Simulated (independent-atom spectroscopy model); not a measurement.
## GdB₆: electron-excited X-ray lines

Material: GdB₆, density 5.305 g/cm³ (from a cell in the Crystallography Open Database). Simulated for a thin foil from relativistic binary-encounter-Bethe cross sections with tabulated yields, Coster-Kronig feeding and branching; no absorption or detector response. Only a fixed set of main lines is modelled (Kα, Kβ; from Sc Lℓ, Lη, Lα, Lβ1-4,6,15, Lγ1-3; from Gd Mα and Mβ, which are rough), and Siegbahn partners within 80 eV are merged at their weighted mean. Lines under 0.5 % are left out.

Conditions: 200 keV beam, spectrum up to 20 keV.

```
energy (keV)  assignment  relative intensity
       0.183     B Kα1,2               100.0
       1.185    Gd Mα1,2                30.4
       1.217       Gd Mβ                12.1
       5.362       Gd Lℓ                 2.2
       6.050       Gd Lη                0.64
       6.054    Gd Lα1,2                52.6
       6.687      Gd Lβ4                 4.6
       6.713      Gd Lβ1                23.6
       6.832      Gd Lβ3                 6.5
       6.867      Gd Lβ6                0.51
       7.102   Gd Lβ2,15                 8.9
       7.790      Gd Lγ1                 4.1
       8.098    Gd Lγ2,3                 2.7
```

**Question.** How do the shares of the listed intensity compare with the atomic fractions?

**Answer.** Gd: 59.8 % of the intensity, 14.3 % of the atoms; B: 40.2 % of the intensity, 85.7 % of the atoms. Ionisation cross sections and fluorescence yields differ from line to line.
